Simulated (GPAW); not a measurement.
# CdTe (F-43m) in GPAW: notebook

The runs below take CdTe through equation of state, band structure, with PBE, LDA, PBEsol.

Everything below comes from runs of GPAW 26.7.0. Logs are shortened: lines on timing, memory, paths and dates and some standing lists are left out, and cuts for length are marked. The log counts tension as positive stress, the text compression.

**Experimental background.**

From a printed reference work, data compilation, for a bulk crystal of CdTe at 0 K: band gap 1.607 eV.

The runs below are set against these values where they give the same quantity.

## 1. The crystal as given

It takes space group F-43m (No. 216, cubic). Conventional cell: a = 6.410 Å, b = 6.410 Å, c = 6.410 Å, α = 90.00°, β = 90.00°, γ = 90.00°. Around Te (site symmetry -43m) lie 4 Cd at 2.78 Å. Cd (site symmetry -43m) has 4 Te at 2.78 Å as nearest neighbours.

## 2. Equation of state, PBE

run.py reads:

```python
from ase.eos import EquationOfState
from ase.io import Trajectory
from ase.spacegroup import crystal
from ase.units import GPa
from gpaw import GPAW

# Te 4c
# Cd 4a
atoms = crystal(['Te', 'Cd'],
                basis=[[0.25, 0.25, 0.25],
                       [0.0, 0.0, 0.0]],
                spacegroup=216, setting=1,  # F-43m
                cellpar=[6.41, 6.41, 6.41, 90.0, 90.0, 90.0],
                primitive_cell=True)

traj = Trajectory('eos.traj', 'w')
volumes, energies = [], []
for x in [0.94, 0.96, 0.98, 1.0, 1.02, 1.04, 1.06]:
    a = atoms.copy()
    a.set_cell(atoms.cell * x**(1 / 3), scale_atoms=True)
    calc = GPAW(mode='lcao',
                h=0.18,
                basis='szp(dzp)',
                xc='PBE',
                kpts={'size': (6, 6, 6), 'gamma': True},
                occupations={'name': 'fermi-dirac', 'width': 0.05},
                convergence={'density': 1e-05, 'energy': 1e-05},
                maxiter=150,
                txt=f'eos-{x:.2f}.txt')
    a.calc = calc
    energies.append(a.get_potential_energy(force_consistent=True))
    volumes.append(a.get_volume())
    calc.write(f'eos-{x:.2f}.gpw')
    traj.write(a)
    print(f'{x:.2f} {volumes[-1]:10.4f} A^3 {energies[-1]:14.6f} eV', flush=True)

v0, e0, B = EquationOfState(volumes, energies, eos='birchmurnaghan').fit()
print(f'V0 = {v0:.4f} A^3, E0 = {e0:.6f} eV, B0 = {B / GPa:.2f} GPa')
```

Potentials or basis: GPAW PAW data sets (gpaw-data 1.2.1), lcao:szp(dzp).

Run with:

```sh
> OMP_NUM_THREADS=1 python run.py
```

The program printed:

```text
__  _  _
 | _ |_)|_||  |
 |__||  | ||/\| - 26.7.0

Input parameters:
  mode=LCAO(),
  basis={'default': 'szp(dzp)'},
  convergence={'density': 1e-05, 'energy': 1e-05},
  h=0.18,
  kpts=MonkhorstPack(size=(6, 6, 6), gamma=True),
  maxiter=150,
  occupations=Occupations(name='fermi-dirac', width=0.05),
  xc=XC(name='PBE')

            Te

       Cd

Atoms  # Å, Bohr magnetons
|   | symbol |        x |        y |        z |    initial magnetic moments |
|---|--------|----------|----------|----------|-----------------------------|
| 0 |     Te | 1.569787 | 1.569787 | 1.569787 | ( 0.0000,  0.0000,  0.0000) |
| 1 |     Cd | 0.000000 | 0.000000 | 0.000000 | ( 0.0000,  0.0000,  0.0000) |

Unit cell  # Å
| periodic |        x |        y |        z |  lengths |    angles |
|----------|----------|----------|----------|----------|-----------|
|      yes | 0.000000 | 3.139573 | 3.139573 | 4.440027 | 60.000000 |
|      yes | 3.139573 | 0.000000 | 3.139573 | 4.440027 | 60.000000 |
|      yes | 3.139573 | 3.139573 | 0.000000 | 4.440027 | 60.000000 |

Number of symmetries: 24
Symmetry operations  # r_c * U_cc + t_c -> r_c
|    | kind |            matrix            |
|----|------|------------------------------|
|  0 |  E   |  1, 0, 0,  0, 1, 0,  0, 0, 1 |
|  1 |  σ   |  1, 0, 0,  0, 0, 1,  0, 1, 0 |
|  2 |  σ   |  1, 0,-1,  0, 1,-1,  0, 0,-1 |
|  3 |  C3  |  1, 0,-1,  0, 0,-1,  0, 1,-1 |
|  4 |  C3  |  1,-1, 0,  0,-1, 1,  0,-1, 0 |
|  5 |  σ   |  1,-1, 0,  0,-1, 0,  0,-1, 1 |
|  6 |  σ   |  0, 1, 0,  1, 0, 0,  0, 0, 1 |
|  7 |  C3  |  0, 1, 0,  0, 0, 1,  1, 0, 0 |
|  8 |  C2  |  0, 1,-1,  1, 0,-1,  0, 0,-1 |
|  9 |  S4  |  0, 1,-1,  0, 0,-1,  1, 0,-1 |
| 10 |  C3  |  0, 0, 1,  1, 0, 0,  0, 1, 0 |
| 11 |  σ   |  0, 0, 1,  0, 1, 0,  1, 0, 0 |
| 12 |  S4  |  0, 0,-1,  1, 0,-1,  0, 1,-1 |
| 13 |  C3  |  0, 0,-1,  0, 1,-1,  1, 0,-1 |
| 14 |  S4  |  0,-1, 1,  1,-1, 0,  0,-1, 0 |
| 15 |  C2  |  0,-1, 1,  0,-1, 0,  1,-1, 0 |
| 16 |  C3  |  0,-1, 0,  1,-1, 0,  0,-1, 1 |
| 17 |  S4  |  0,-1, 0,  0,-1, 1,  1,-1, 0 |
| 18 |  S4  | -1, 1, 0, -1, 0, 1, -1, 0, 0 |
| 19 |  C3  | -1, 1, 0, -1, 0, 0, -1, 0, 1 |
| 20 |  C3  | -1, 0, 1, -1, 1, 0, -1, 0, 0 |
| 21 |  S4  | -1, 0, 1, -1, 0, 0, -1, 1, 0 |
| 22 |  σ   | -1, 0, 0, -1, 1, 0, -1, 0, 1 |
| 23 |  C2  | -1, 0, 0, -1, 0, 1, -1, 1, 0 |

BZ-sampling:
  Number of BZ points: 216
  Number of IBZ points: 16

  Monkhorst-Pack size: [6, 6, 6]
  Monkhorst-Pack shift: [0.08333333333333333, 0.08333333333333333, 0.08333333333333333]

K-points  # in reciprocal-cell coordinates
|     |                                coordinates |     weight |
|-----|--------------------------------------------|------------|
|   0 | (  0.00000000,   0.00000000,   0.00000000) | 0.00462963 |
|   1 | (  0.16666667,   0.16666667,   0.00000000) | 0.02777778 |
|   2 | (  0.16666667,   0.16666667,   0.16666667) | 0.03703704 |
|   3 | (  0.33333333,   0.16666667,   0.16666667) | 0.05555556 |
|   4 | (  0.33333333,   0.33333333,  -0.33333333) | 0.05555556 |
|   5 | (  0.33333333,   0.33333333,   0.00000000) | 0.02777778 |
|   6 | (  0.33333333,   0.33333333,   0.16666667) | 0.11111111 |
|   7 | (  0.33333333,   0.33333333,   0.33333333) | 0.03703704 |
|   8 | (  0.50000000,   0.33333333,  -0.33333333) | 0.11111111 |
|   9 | (  0.50000000,   0.33333333,  -0.16666667) | 0.05555556 |
| ... |                                            |            |
|  15 | (  0.50000000,   0.50000000,   0.50000000) | 0.01851852 |

basis functions: 21
[... 231 lines left out ...]
      File: <dir>
      Number of radial functions: 3
      Number of spherical harmonics: 9
        l=0, rc=6.2500 Bohr: 5s-sz confined orbital
        l=1, rc=8.0156 Bohr: 5p-sz confined orbital
        l=2, rc=8.0156 Bohr: d-type Gaussian polarization
      Number of RI-basis functions 0

  Cd:
    name:    Cadmium
    Z:       48.0
    valence: 12
    core:    36
    charge:  0.0  # [|e|]
    compensation charges:
      type: gauss
      rc: 0.38  # [Å]
      lmax: 2
    cutoffs:
      filter: 2.12  # [Å]
      core: 2.62  # [Å]
    projectors
    | kind |    occ | energy [eV] | rcut [Å] |
    |------|--------|-------------|----------|
    |   5s |  2.000 |      -5.655 |    1.191 |
    |   5p |  0.000 |      -1.186 |    1.228 |
    |   4d | 10.000 |     -11.739 |    1.164 |
    |    s |        |      21.556 |    1.191 |
    |    p |        |      26.026 |    1.228 |
    |    d |        |      15.473 |    1.164 |

    LCAO basis set for Cd:
      Name: szp(dzp)
      File: <dir>
      Number of radial functions: 4
      Number of spherical harmonics: 12
        l=0, rc=8.5781 Bohr: 5s-sz confined orbital
        l=1, rc=12.6406 Bohr: 5p-sz confined orbital
        l=2, rc=4.9062 Bohr: 4d-sz confined orbital
        l=1, rc=8.5781 Bohr: p-type Gaussian polarization
      Number of RI-basis functions 0

Reference energy: -336963.801770  # eV

eigensolver:
  <gpaw.new.lcao.eigensolver.LCAOEigensolver object>
density mixing:
  MSR1-Mixer
  Pratt-step length: 0.05
  Maximum mixing coefficient: 0.75
  Old densities: 10
  SVD Regularization: 0.005
  Good broyden scale: 1.0
  Trust region scale: 1.0
  Backstep threshold: 4.0
  History deletion threshold: 6.0
  Fourier metric: weight=20.0, sigma=0.015

occupation numbers:
  Fermi-Dirac:
    width: 0.0500  # eV

FastPoissonSolver using
    Stencil: 12*3+1=37 point O(h^6) finite-difference Laplacian
    FFT axes: [np.int64(0), np.int64(1), np.int64(2)]
    FST axes: []

xc functional:
  name: PBE with 2 nearest neighbor stencil
interpolation: tri-quintic # 5. degree polynomial

convergence criteria:
- Maximum integral of absolute [dens]ity change: 1e-05 electrons / valence electron
- Maximum [total energy] change in last 3 cyles: 1e-05 eV / valence electron
- Maximum integral of absolute [eigenst]ate change: 4e-08 eV^2 / valence electron
maximum number of iterations: 150

SCF iterations
|iter     | |      energy | eigst |  dens |
|---------|-|-------------|-------|-------|
|iter:   1| |   -3.799301 |      c|       |
|iter:   2| |   -3.789173 |      c| -1.35 |
|iter:   3| |   -3.723033 |      c| -1.38 |
|iter:   4| |   -3.720698 |      c| -1.97 |
|iter:   5| |   -3.720665 |      c| -2.76 |
|iter:   6| |   -3.720658c|      c| -3.44 |
|iter:   7| |   -3.720658c|      c| -4.65 |
|iter:   8| |   -3.720658c|      c| -5.11c|

Converged in 8 steps
Energy contributions relative to reference atoms: (reference = -336963.801770)

Energy contributions:
  Kinetic:          41.961466
  Coulomb:         -36.572037
  Zero:              0.152944
  External:          0.000000
  Xc:               -9.263031
  Entropy:          -0.000000
  Spinorbit:         0.000000
  ----------------------------
  Free energy:      -3.720659
  Extrapolated:     -3.720658

dipole moment: (-25.577552, -25.577552, -25.577552)  # |e|*Ang

Fermi level: 5.360
Eigenvalues  # (at kpt = [0.000, 0.000, 0.000])
| band index |      eig [eV] | occ [0-2] |
|------------|---------------|-----------|
|          0 |        -7.048 |     2.000 |
|          1 |        -3.565 |     2.000 |
|          2 |        -3.565 |     2.000 |
|          3 |        -3.563 |     2.000 |
|          4 |        -3.138 |     2.000 |
|          5 |        -3.138 |     2.000 |
|          6 |         4.768 |     2.000 |
|          7 |         4.768 |     2.000 |
|          8 |         4.768 |     2.000 |
|          9 |         5.897 |     0.000 |
|         10 |         9.677 |     0.000 |
|         11 |         9.678 |     0.000 |
|         12 |         9.678 |     0.000 |

Gap: 1.129 eV
Transition (v -> c):
  (s=0, k=0, n=8, [0.00, 0.00, 0.00]) -> (s=0, k=0, n=9, [0.00, 0.00, 0.00])
No difference between direct/indirect transitions
# Writing to eos-0.94.gpw (mode='')
```

stdout:

```text
0.94    61.8931 A^3      -3.720659 eV
0.96    63.2099 A^3      -3.784264 eV
0.98    64.5268 A^3      -3.836477 eV
1.00    65.8437 A^3      -3.878291 eV
1.02    67.1606 A^3      -3.910455 eV
1.04    68.4774 A^3      -3.933810 eV
1.06    69.7943 A^3      -3.949301 eV
<dir> UserWarning: The minimum volume of your fit is not in your volumes.  You may not have a minimum in your dataset!
  warnings.warn(
V0 = 72.0342 A^3, E0 = -3.958921 eV, B0 = 42.23 GPa
```

Run time: 1.7 min. Hardware: 1 thread of Arm Neoverse V1, shared host; peak memory 0.26 GiB.

These settings aren't checked as converged: the numbers below hold their error.

Results:

```
Equilibrium volume : 36.02 Å³/atom (rough: see the caveat)
Bulk modulus       : 42 GPa (rough)
```

Caveat: the real-space grid adds noise to forces; the minimum lies near or beyond the end of the volumes run; the basis of atomic orbitals isn't converged, which shifts pressures, moduli and gaps.

## 3. Band structure, PBE

run.py reads:

```python
from ase.dft.bandgap import bandgap
from ase.io import read, write
from ase.units import GPa
from gpaw import GPAW, PW

atoms = read('CdTe.xyz')

calc = GPAW(mode=PW(600),
            xc='PBE',
            kpts={'size': (7, 7, 7), 'gamma': True},
            occupations={'name': 'fermi-dirac', 'width': 0.05},
            nbands=18,
            convergence={'density': 1e-05, 'energy': 1e-05},
            maxiter=150,
            txt='gpaw.txt')
atoms.calc = calc
energy = atoms.get_potential_energy()
forces = atoms.get_forces()
stress = atoms.get_stress()
calc.write('gs.gpw')
write('result.traj', atoms)
print(f'Energy: {energy:.6f} eV')
print('Forces (eV/A):')
print(forces.round(4))
print('Stress (GPa):', (stress / GPa).round(3))
print('Fermi level:', round(calc.get_fermi_level(), 4), 'eV')
print(f'Gap: {bandgap(calc)[0]:.4f} eV, direct: {bandgap(calc, direct=True)[0]:.4f} eV')

path = atoms.cell.bandpath('GXWKGLUWLK,UX', npoints=60, eps=1e-4)
bs_calc = calc.fixed_density(kpts=path, symmetry='off', nbands=31,
                             convergence={'bands': 'CBM+6.0', 'eigenstates': 1e-6}, txt='bands.txt')
bs = bs_calc.band_structure()
bs.write('bs.json')
print(f'Gap on the path: {bandgap(bs_calc)[0]:.4f} eV')
```

CdTe.xyz reads:

```xyz
2
Lattice="0.0000000000 3.2050000000 3.2050000000 3.2050000000 0.0000000000 3.2050000000 3.2050000000 3.2050000000 0.0000000000" Properties=species:S:1:pos:R:3 pbc="T T T"
Te     4.8075000000      4.8075000000      4.8075000000
Cd     0.0000000000      0.0000000000      0.0000000000
```

Potentials or basis: GPAW PAW data sets (gpaw-data 1.2.1), pw.

Run with:

```sh
> OMP_NUM_THREADS=1 python run.py
```

Wall time 62 s (1 thread of Arm Neoverse V1, shared host); peak memory 0.28 GiB.

Results (log left out):

| Property | Result |
| --- | --- |
| Free energy | -5.0116 eV |
| Pressure | 3.8 GPa |
| Band gap on the k mesh | 0.87 eV, direct |
| Band gap along the path | 0.87 eV, direct |

Levels at the corners of the path, in eV from the valence-band top:
```
point  band 7  band 8  band 9  band 10  band 11  band 12
    Γ    0.00    0.00    0.00     0.87     4.57     4.57
    X   -4.47   -1.99   -1.99     2.54     2.67     9.01
    W   -4.35   -2.46   -2.35     4.37     4.68     5.60
    K   -4.37   -2.71   -1.65     2.88     4.57     7.42
    Γ    0.00    0.00    0.00     0.87     4.57     4.57
    L   -4.62   -0.83   -0.83     1.85     5.19     5.19
    U   -4.37   -2.71   -1.65     2.88     4.57     7.42
    W   -4.35   -2.46   -2.35     4.37     4.68     5.60
    L   -4.62   -0.83   -0.83     1.85     5.19     5.19
    K   -4.37   -2.71   -1.65     2.88     4.57     7.42
    U   -4.37   -2.71   -1.65     2.88     4.57     7.42
    X   -4.47   -1.99   -1.99     2.54     2.67     9.01
```

Caveat: spin-orbit coupling is left out, which moves the levels of the heavy elements.

## 4. Band structure, PBE, spin-orbit coupling, no magnetisation

run.py: that of step 3 with these lines changed.

```diff
@@ -1 +1,2 @@
+import numpy as np
 from ase.dft.bandgap import bandgap
@@ -4,4 +5,5 @@
 from gpaw import GPAW, PW
+from gpaw.spinorbit import soc_eigenstates
 
-atoms = read('CdTe.xyz')
+atoms = read('POSCAR')
 
@@ -9,3 +11,3 @@
             xc='PBE',
-            kpts={'size': (7, 7, 7), 'gamma': True},
+            kpts={'size': (5, 5, 5), 'gamma': True},
             occupations={'name': 'fermi-dirac', 'width': 0.05},
@@ -28,3 +30,3 @@
 
-path = atoms.cell.bandpath('GXWKGLUWLK,UX', npoints=60, eps=1e-4)
+path = atoms.cell.bandpath('GXWKGLUWLK,UX', npoints=80, eps=1e-4)
 bs_calc = calc.fixed_density(kpts=path, symmetry='off', nbands=31,
@@ -34 +36,7 @@
 print(f'Gap on the path: {bandgap(bs_calc)[0]:.4f} eV')
+
+soc = soc_eigenstates(bs_calc, theta=0, phi=0)
+np.savetxt('soc_bands.dat', soc.eigenvalues(), fmt='%.4f')
+mesh = soc_eigenstates('gs.gpw', theta=0, phi=0)
+np.savetxt('soc_mesh.dat', mesh.eigenvalues(), fmt='%.4f')
+print('Fermi level with spin-orbit coupling:', round(mesh.fermi_level, 4), 'eV')
```

POSCAR reads:

```
CdTe
1.0
    0.0000000000      3.2050000000      3.2050000000
    3.2050000000      0.0000000000      3.2050000000
    3.2050000000      3.2050000000      0.0000000000
Te Cd
1 1
Direct
    0.7500000000      0.7500000000      0.7500000000
    0.0000000000      0.0000000000      0.0000000000
```

Run with:

```sh
> OMP_NUM_THREADS=1 python run.py
```

It took 70 s on 1 thread of Arm Neoverse V1, shared host; peak memory 0.32 GiB.

It converged, with:

- Free energy: -4.9944 eV
- Pressure: 3.9 GPa
- Band gap on the k mesh: 0.55 eV, direct
- Band gap along the path: 0.55 eV, direct

Levels at the corners of the path, in eV from the valence-band top:
| point | band 15 | band 16 | band 17 | band 18 | band 19 | band 20 | band 21 | band 22 |
| --- | --- | --- | --- | --- | --- | --- | --- | --- |
| Γ | 0.00 | 0.00 | 0.00 | 0.00 | 0.55 | 0.55 | 3.99 | 3.99 |
| X | -2.50 | -2.50 | -2.13 | -2.13 | 2.22 | 2.22 | 2.36 | 2.36 |
| W | -3.11 | -2.62 | -2.60 | -2.59 | 3.79 | 4.24 | 4.36 | 4.43 |
| K | -3.23 | -2.91 | -1.97 | -1.93 | 2.54 | 2.57 | 4.14 | 4.35 |
| Γ | 0.00 | 0.00 | 0.00 | 0.00 | 0.55 | 0.55 | 3.99 | 3.99 |
| L | -1.45 | -1.45 | -0.86 | -0.86 | 1.53 | 1.53 | 4.78 | 4.78 |
| U | -3.23 | -2.91 | -1.97 | -1.93 | 2.54 | 2.57 | 4.14 | 4.35 |
| W | -3.11 | -2.62 | -2.60 | -2.59 | 3.79 | 4.24 | 4.36 | 4.43 |
| L | -1.45 | -1.45 | -0.86 | -0.86 | 1.53 | 1.53 | 4.78 | 4.78 |
| K | -3.23 | -2.91 | -1.97 | -1.93 | 2.54 | 2.57 | 4.14 | 4.35 |
| U | -3.23 | -2.91 | -1.97 | -1.93 | 2.54 | 2.57 | 4.14 | 4.35 |
| X | -2.50 | -2.50 | -2.13 | -2.13 | 2.22 | 2.22 | 2.36 | 2.36 |

Caveat: spin-orbit coupling was added after a scalar SCF, so levels and gaps hold it while energy, forces, pressure and moments don't; this program's spin-orbit splittings come out too wide for heavy elements.

## 5. Band structure, LDA

run.py reads:

```python
from ase import Atoms
from ase.dft.bandgap import bandgap
from ase.io import write
from ase.units import GPa
from gpaw import GPAW, PW

atoms = Atoms(['Te', 'Cd'],
              cell=[[0.0, 3.205, 3.205],
                    [3.205, 0.0, 3.205],
                    [3.205, 3.205, 0.0]],
              scaled_positions=[[0.75, 0.75, 0.75],
                                [0.0, 0.0, 0.0]],
              pbc=True)

calc = GPAW(mode=PW(600),
            xc='LDA',
            kpts={'size': (7, 7, 7), 'gamma': True},
            occupations={'name': 'fermi-dirac', 'width': 0.05},
            nbands=18,
            convergence={'density': 1e-05, 'energy': 1e-05},
            maxiter=150,
            txt='gpaw.txt')
atoms.calc = calc
energy = atoms.get_potential_energy()
forces = atoms.get_forces()
stress = atoms.get_stress()
calc.write('gs.gpw')
write('result.traj', atoms)
print(f'Energy: {energy:.6f} eV')
print('Forces (eV/A):')
print(forces.round(4))
print('Stress (GPa):', (stress / GPa).round(3))
print('Fermi level:', round(calc.get_fermi_level(), 4), 'eV')
print(f'Gap: {bandgap(calc)[0]:.4f} eV, direct: {bandgap(calc, direct=True)[0]:.4f} eV')

path = atoms.cell.bandpath('GXWKGLUWLK,UX', npoints=60, eps=1e-4)
bs_calc = calc.fixed_density(kpts=path, symmetry='off', nbands=31,
                             convergence={'bands': 'CBM+6.0', 'eigenstates': 1e-6}, txt='bands.txt')
bs = bs_calc.band_structure()
bs.write('bs.json')
print(f'Gap on the path: {bandgap(bs_calc)[0]:.4f} eV')
```

Potentials or basis: the program's PAW data sets (release 1.2.1) made for this functional, pw.

Run with:

```sh
> OMP_NUM_THREADS=1 python run.py
```

Run time: 61 s. Hardware: 1 thread of Arm Neoverse V1, shared host; peak memory 0.28 GiB.

The run converged. Its results:

```yaml
Free_energy: -6.3431 eV
Pressure: -0.5 GPa
Band_gap_on_the_k_mesh: 0.61 eV, direct
Band_gap_along_the_path: 0.61 eV, direct
```

Levels at the corners of the path, in eV from the valence-band top:
```tsv
point	band 7	band 8	band 9	band 10	band 11	band 12
Γ	0.00	0.00	0.00	0.61	4.49	4.49
X	-4.55	-2.01	-2.01	2.38	2.55	8.79
W	-4.43	-2.49	-2.39	4.27	4.56	5.45
K	-4.45	-2.75	-1.67	2.74	4.45	7.27
Γ	0.00	0.00	0.00	0.61	4.49	4.49
L	-4.70	-0.84	-0.84	1.67	5.12	5.12
U	-4.45	-2.75	-1.67	2.74	4.45	7.27
W	-4.43	-2.49	-2.39	4.27	4.56	5.45
L	-4.70	-0.84	-0.84	1.67	5.12	5.12
K	-4.45	-2.75	-1.67	2.74	4.45	7.27
U	-4.45	-2.75	-1.67	2.74	4.45	7.27
X	-4.55	-2.01	-2.01	2.38	2.55	8.79
```

Caveat: spin-orbit coupling is left out, which moves the levels of the heavy elements.

[end of part 1 of 2]
